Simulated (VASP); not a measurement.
# InAs (P6_3mc) in VASP: further runs

One crystal, InAs, is run at these levels: r2SCAN; tasks: relaxation of cell and atoms.

Everything below comes from runs of VASP 6.6.1. Logs are shortened: lines on timing, memory, paths and dates and some standing lists are left out, and cuts for length are marked.

### 1 Starting point

The structure is hexagonal, space group P6_3mc (No. 186). The conventional cell has a = 4.311 Å, b = 4.311 Å, c = 7.089 Å, α = 90.00°, β = 90.00°, γ = 120.00°. In (site symmetry 3m) is surrounded by 4 As at 2.64 to 2.65 Å. As (site symmetry 3m) has 4 In at 2.64 to 2.65 Å as nearest neighbours.

Measurements of this composition are mostly on another form, of space group No. 216.

### 2 Relaxation of cell and atoms, r2SCAN

The input, INCAR:

```
SYSTEM = InAs
PREC = Accurate
ENCUT = 520
EDIFF = 1E-7
ISMEAR = 0
SIGMA = 0.02
LREAL = .False.
LASPH = .True.
NELM = 80
ALGO = Normal
ISIF = 3
LWAVE = .False.
LCHARG = .False.
METAGGA = R2SCAN
LMIXTAU = .True.
IBRION = 2
NSW = 80
EDIFFG = -0.002
```

The input, KPOINTS:

```
regular mesh
0
Gamma
  9 9 6
  0 0 0
```

The input, POSCAR:

```
InAs
1.0
    4.3113997000      0.0000000000      0.0000000000
   -2.1556998500      3.7337816700      0.0000000000
    0.0000000000      0.0000000000      7.0887855800
In As
2 2
Direct
    0.6666666700      0.3333333300      0.5005881400
    0.3333333300      0.6666666700      0.0005881400
    0.6666666700      0.3333333300      0.8749118600
    0.3333333300      0.6666666700      0.3749118600
```

Potentials or basis: VASP PAW PBE potentials, release 64 (In_d, As).

On the command line:

```bash
> cat potpaw_PBE.64/In_d/POTCAR potpaw_PBE.64/As/POTCAR > POTCAR
> mpirun -np 1 vasp_std > vasp.out
```

OUTCAR:

```text
SYSTEM = InAs
   PREC = Accurate
   ENCUT = 520
   EDIFF = 1E-7
   ISMEAR = 0
   LREAL = .False.
   LASPH = .True.
   NELM = 80
   ISIF = 3
   METAGGA = R2SCAN
   IBRION = 2
   NSW = 80
   EDIFFG = -0.002

 ion  position               nearest neighbor table
   1  0.667  0.333  0.501-   4 2.64   4 2.64   4 2.64   3 2.65
   2  0.333  0.667  0.001-   3 2.64   3 2.64   3 2.64   4 2.65
   3  0.667  0.333  0.875-   2 2.64   2 2.64   2 2.64   1 2.65
   4  0.333  0.667  0.375-   1 2.64   1 2.64   1 2.64   2 2.65

  LATTYP: Found a hexagonal cell.
 ALAT       =     4.3113997000
 C/A-ratio  =     1.6441958698

  Lattice vectors:

 A1 = (   4.3113997000,   0.0000000000,   0.0000000000)
 A2 = (  -2.1556998500,   3.7337816700,   0.0000000000)
 A3 = (   0.0000000000,   0.0000000000,   7.0887855800)

Analysis of symmetry for initial positions (statically):
=====================================================================
 Subroutine PRICEL returns:
 Original cell was already a primitive cell.

 Routine SETGRP: Setting up the symmetry group for a
 hexagonal supercell.

 Subroutine GETGRP returns: Found 12 space group operations
 (whereof  6 operations were pure point group operations)
 out of a pool of 24 trial point group operations.

The static configuration has the point symmetry C_3v.
 The point group associated with its full space group is C_6v.

Analysis of symmetry for dynamics (positions and initial velocities):
=====================================================================
 Subroutine PRICEL returns:
 Original cell was already a primitive cell.

 Routine SETGRP: Setting up the symmetry group for a
 hexagonal supercell.

 Subroutine GETGRP returns: Found 12 space group operations
 (whereof  6 operations were pure point group operations)
 out of a pool of 24 trial point group operations.

The dynamic configuration has the point symmetry C_3v.
 The point group associated with its full space group is C_6v.

 Subroutine INISYM returns: Found 12 space group operations
 (whereof  6 operations are pure point group operations),
 and found     1 'primitive' translations

----------------------------------------------------------------------------------------

                                     Primitive cell

  volume of cell :     114.1140

  direct lattice vectors                    reciprocal lattice vectors
     4.311399700  0.000000000  0.000000000     0.231943236  0.133912490  0.000000000
    -2.155699850  3.733781670  0.000000000     0.000000000  0.267824980  0.000000000
     0.000000000  0.000000000  7.088785580     0.000000000  0.000000000  0.141067887

  length of vectors
     4.311399700  4.311399703  7.088785580     0.267824980  0.267824980  0.141067887

  position of ions in fractional coordinates (direct lattice)
     0.666666670  0.333333330  0.500588140
     0.333333330  0.666666670  0.000588140
     0.666666670  0.333333330  0.874911860
     0.333333330  0.666666670  0.374911860

  ion indices of the primitive-cell ions
   primitive index   ion index
                 1           1
                 2           2
                 3           3
                 4           4

----------------------------------------------------------------------------------------

 KPOINTS: regular mesh

Automatic generation of k-mesh.
 Grid dimensions read from file:
 generate k-points for:    9    9    6

 Generating k-lattice:

  Cartesian coordinates                     Fractional coordinates (reciprocal lattice)
     0.025771471  0.014879166  0.000000000     0.111111111  0.000000000  0.000000000
     0.000000000  0.029758331  0.000000000     0.000000000  0.111111111  0.000000000
     0.000000000  0.000000000  0.023511314     0.000000000  0.000000000  0.166666667

  Length of vectors
     0.029758331  0.029758331  0.023511314

  Shift w.r.t. Gamma in fractional coordinates (k-lattice)
     0.000000000  0.000000000  0.000000000

 Subroutine IBZKPT returns following result:
 ===========================================

 Found     48 irreducible k-points:

 Following reciprocal coordinates:
            Coordinates               Weight
  0.000000  0.000000  0.000000      1.000000
  0.111111 -0.000000  0.000000      6.000000
  0.222222 -0.000000  0.000000      6.000000
  0.333333 -0.000000  0.000000      6.000000
  0.444444 -0.000000  0.000000      6.000000
  0.111111  0.111111  0.000000      6.000000
[... 16 lines left out ...]
  0.333333  0.222222  0.166667     24.000000
  0.333333  0.333333  0.166667      4.000000
 [... further k-points ...]
   k-points           NKPTS =     48   k-points in BZ     NKDIM =     48   number of bands    NBANDS=     22
   number of dos      NEDOS =    301   number of ions     NIONS =      4
   total plane-waves  NPLWV =  55296
   dimension x,y,z NGX =    32 NGY =   32 NGZ =   54
   dimension x,y,z NGXF=    64 NGYF=   64 NGZF=  108
   ions per type =               2   2
   NGX,Y,Z   is equivalent  to a cutoff of  12.34, 12.34, 12.66 a.u.
   NGXF,Y,Z  is equivalent  to a cutoff of  24.68, 24.68, 25.33 a.u.
 SYSTEM =  InAs
   PREC   = accura    normal or accurate (medium, high low for compatibility)
   ISTART =      0    job   : 0-new  1-cont  2-samecut
   ICHARG =      2    charge: 1-file 2-atom 10-const
   ISPIN  =      1    spin polarized calculation?
   LNONCOLLINEAR =      F non collinear calculations
   LSORBIT =      F    spin-orbit coupling
   LASPH  =      T    aspherical Exc in radial PAW
   ENCUT  =  520.0 eV  38.22 Ry    6.18 a.u.   8.02  8.02 13.18*2*pi/ulx,y,z
   NELM   =     80;   NELMIN=  2; NELMDL= -5     # of ELM steps
   EDIFF  = 0.1E-06   stopping-criterion for ELM
   LREAL  =      F    real-space projection
   EDIFFG = -.2E-02   stopping-criterion for IOM
   NSW    =     80    number of steps for IOM
   IBRION =      2    ionic relax: 0-MD 1-quasi-New 2-CG
   NFREE  =      1    steps in history (QN), initial steepest desc. (CG)
   ISIF   =      3    stress and relaxation
   ISYM   =      2    0-nonsym 1-usesym 2-fastsym
   POTIM  = 0.5000    time-step for ionic-motion
   TEBEG  =    0.0;   TEEND  =   0.0 temperature during run
   PSTRESS=    0.0 pullay stress
   NELECT =      36.0000    total number of electrons
   NUPDOWN=      -1.0000    fix difference up-down
   EMIN   =  10.00;   EMAX   =-10.00  energy-range for DOS
   EFERMI =   0.00;   METHOD = LEGACY
   ISMEAR =     0;   SIGMA  =   0.02  broadening in eV -4-tet -1-fermi 0-gaus
   EFERMI_NEDOS =   21; number of points for ismear=-14 and -15
   IALGO  =     38    algorithm
   IMIX   =      4    mixing-type and parameters
     AMIX     =   0.40;   BMIX     =  1.00
     AMIX_MAG =   1.60;   BMIX_MAG =  1.00
  volume/ion in A,a.u.               =      28.53       192.52
  Fermi-wavevector in a.u.,A,eV,Ry     =   1.114455  2.106015 16.898580  1.242011
  Thomas-Fermi vector in A             =   2.251050
   LORBIT       =      0    0 simple, 1 ext, 2 COOP (PROOUT), +10 PAW based schemes
   METAGGA = R2SCAN    functional components
   LHFCALC =     F    Hartree Fock is set to
   AEXX    =    0.0000 exact exchange contribution
   IVDW    =     0    specifies the selected vdW correction
   LEPSILON=     F    determine dielectric tensor
   LRPA    =     F    only Hartree local field effects (RPA)
 conjugate gradient relaxation of ions
 non-spin polarized calculation
 Gauss-broadening in eV      SIGMA  =   0.02
  energy-cutoff  :      520.00
  volume of cell :      114.11
 maximum number of plane-waves:      3114
   NGX = 17   NGY = 17   NGZ = 27

--------------------------------------- Ionic step        1  -------------------------------------------

 number of electron      36.0000008 magnetization

 Free energy of the ion-electron system (eV)
  ---------------------------------------------------
  ext. energy  EPLUGINS =         0.00000000
  ---------------------------------------------------
  free energy    TOTEN  =       -76.09276895 eV

  energy without entropy =      -76.09276895  energy(sigma->0) =      -76.09276895

------------------------ aborting loop because EDIFF is reached ----------------------------------------

  FORCE on cell =-STRESS in cart. coord.  units (eV):
  Direction    XX          YY          ZZ          XY          YZ          ZX
  --------------------------------------------------------------------------------------
  -------------------------------------------------------------------------------------
  Total       -0.0462767     -0.0462767     -0.0703788      0.0000000      0.0000000      0.0000000
  in kB       -0.6497312     -0.6497312     -0.9881280      0.0000000      0.0000000      0.0000000
  external PRESSURE =      -0.7625301 kB  Pullay stress =       0.0000000 kB
[... 99 lines left out ...]
  energy  without entropy=      -76.0928063982  energy(sigma->0) =      -76.09280640

--------------------------------------- Ionic step        4  -------------------------------------------

 number of electron      36.0000008 magnetization

 Free energy of the ion-electron system (eV)
  ---------------------------------------------------
  ext. energy  EPLUGINS =         0.00000000
  ---------------------------------------------------
  free energy    TOTEN  =       -76.09280663 eV

  energy without entropy =      -76.09280662  energy(sigma->0) =      -76.09280662

 E-fermi :   4.0883     XC(G=0):  -9.5106

 val. band max:        4.0210000982   @ k =   0.0000   0.0000   0.0000
 cond. band min:       4.1535220288   @ k =   0.0000   0.0000   0.0000
 fundamental gap:      0.1325219306
 Fermi energy:         4.0882684957

 k-point     1 :       0.0000    0.0000    0.0000
  band No.  band energies     occupation
      1     -10.9471      2.00000
      2     -10.8268      2.00000
      3     -10.8222      2.00000
      4     -10.8222      2.00000
      5     -10.8018      2.00000
      6     -10.8017      2.00000
[... 574 lines left out ...]
      6     -10.7630      2.00000
[... 14 lines left out ...]
     21       7.8869      0.00000
     22      10.0088      0.00000

 [... further k-points ...]

------------------------ aborting loop because EDIFF is reached ----------------------------------------

  FORCE on cell =-STRESS in cart. coord.  units (eV):
  Direction    XX          YY          ZZ          XY          YZ          ZX
  --------------------------------------------------------------------------------------
  -------------------------------------------------------------------------------------
  Total        0.0000578      0.0000578     -0.0078022      0.0000000      0.0000000      0.0000000
  in kB        0.0008121      0.0008121     -0.1096742      0.0000000      0.0000000      0.0000000
  external PRESSURE =      -0.0360167 kB  Pullay stress =       0.0000000 kB
[... 19 lines left out ...]
  FREE ENERGIE OF THE ION-ELECTRON SYSTEM (eV)
  ---------------------------------------------------
  free  energy   TOTEN  =       -76.0928066251 eV

  energy  without entropy=      -76.0928066240  energy(sigma->0) =      -76.09280662

 reached required accuracy - stopping structural energy minimisation
```

Wall time 8.4 min (1 thread of Intel Xeon 6975P-C (Granite Rapids), shared host); peak memory 0.31 GiB.

Results:

| Quantity | Value |
| --- | --- |
| Free energy | -76.0928 eV |
| Relaxed volume | 28.49 Å³/atom |
| Relaxed cell | a = 4.310 Å, b = 4.310 Å, c = 7.085 Å, α = 90.00°, β = 90.00°, γ = 120.00° |
| Space group after relaxing (to 0.05 Å) | P6_3mc (No. 186) |
| Energy gained by relaxing | 0.0 meV/atom |
| Ionic steps | 4 |
| Pressure after relaxing | 0.0 GPa |
| Band gap on the k mesh | 0.13 eV, direct |

Final structure:
```cif
data_structure
_symmetry_space_group_name_H-M 'P 1'
_symmetry_Int_Tables_number 1
_cell_length_a 4.3099
_cell_length_b 4.3099
_cell_length_c 7.0851
_cell_angle_alpha 90.000
_cell_angle_beta 90.000
_cell_angle_gamma 120.000
_cell_volume 113.98
loop_
_atom_site_label
_atom_site_type_symbol
_atom_site_fract_x
_atom_site_fract_y
_atom_site_fract_z
_atom_site_occupancy
In1 In 0.66667 0.33333 0.50059 1
In2 In 0.33333 0.66667 0.00059 1
As1 As 0.66667 0.33333 0.87491 1
As2 As 0.33333 0.66667 0.37491 1
```

Levels at points of the mesh, in eV from the valence-band top:
| k point | band 14 | band 15 | band 16 | band 17 | band 18 | band 19 | band 20 | band 21 | band 22 |
| --- | --- | --- | --- | --- | --- | --- | --- | --- | --- |
| (0.00, 0.00, 0.00) | -1.04 | -1.04 | -0.13 | 0.00 | 0.00 | 0.13 | 1.03 | 4.09 | 4.09 |
| (0.00, 0.00, 0.50) | -3.73 | -0.57 | -0.57 | -0.57 | -0.57 | 1.58 | 1.58 | 4.75 | 4.75 |

Caveat: the PAW data sets were made with another functional, which shifts forces and pressure a little; spin-orbit coupling is left out, which moves the levels of the heavy elements.

### 3 Relaxation of cell and atoms, r2SCAN

INCAR is that of step 2.

KPOINTS is that of step 2.

The input, POSCAR:

```
InAs                                    
1.0
    4.3099457031      0.0000000000      0.0000000000
   -2.1549728516      3.7325224718      0.0000000000
    0.0000000000      0.0000000000      7.0851498091
  In              As            
     2     2
Direct
     0.6666666699999979    0.3333333300000021    0.5005851657758073
     0.3333333300000021    0.6666666699999979    0.0005851657758073
     0.6666666699999979    0.3333333300000021    0.8749148342241880
     0.3333333300000021    0.6666666699999979    0.3749148342241880
```

Potentials or basis: VASP PAW PBE potentials, release 64 (In_d, As).

On the command line:

```bash
> cat potpaw_PBE.64/In_d/POTCAR potpaw_PBE.64/As/POTCAR > POTCAR
> mpirun -np 1 vasp_std > vasp.out
```

Wall time 5.3 min (1 thread of Intel Xeon 6975P-C (Granite Rapids), shared host); peak memory 0.32 GiB.

It converged, with:

* Free energy: -76.0928 eV
* Energy gained by relaxing: 0.0 meV/atom
* Ionic steps: 2
* Pressure after relaxing: 0.0 GPa
* Band gap on the k mesh: 0.13 eV, direct

Final structure:
```cif
data_structure
_symmetry_space_group_name_H-M 'P 1'
_symmetry_Int_Tables_number 1
_cell_length_a 4.3100
_cell_length_b 4.3100
_cell_length_c 7.0844
_cell_angle_alpha 90.000
_cell_angle_beta 90.000
_cell_angle_gamma 120.000
_cell_volume 113.97
loop_
_atom_site_label
_atom_site_type_symbol
_atom_site_fract_x
_atom_site_fract_y
_atom_site_fract_z
_atom_site_occupancy
In1 In 0.66667 0.33333 0.50057 1
In2 In 0.33333 0.66667 0.00057 1
As1 As 0.66667 0.33333 0.87493 1
As2 As 0.33333 0.66667 0.37493 1
```

Levels at points of the mesh, in eV from the valence-band top:
```tsv
k point	band 16	band 17	band 18	band 19	band 20	band 21
(0.00, 0.00, 0.00)	-0.13	0.00	0.00	0.13	1.03	4.09
(0.00, 0.00, 0.50)	-0.57	-0.57	-0.57	1.58	1.58	4.74
```

Caveat: the PAW data sets were made with another functional, which shifts forces and pressure a little; spin-orbit coupling is left out, which moves the levels of the heavy elements.
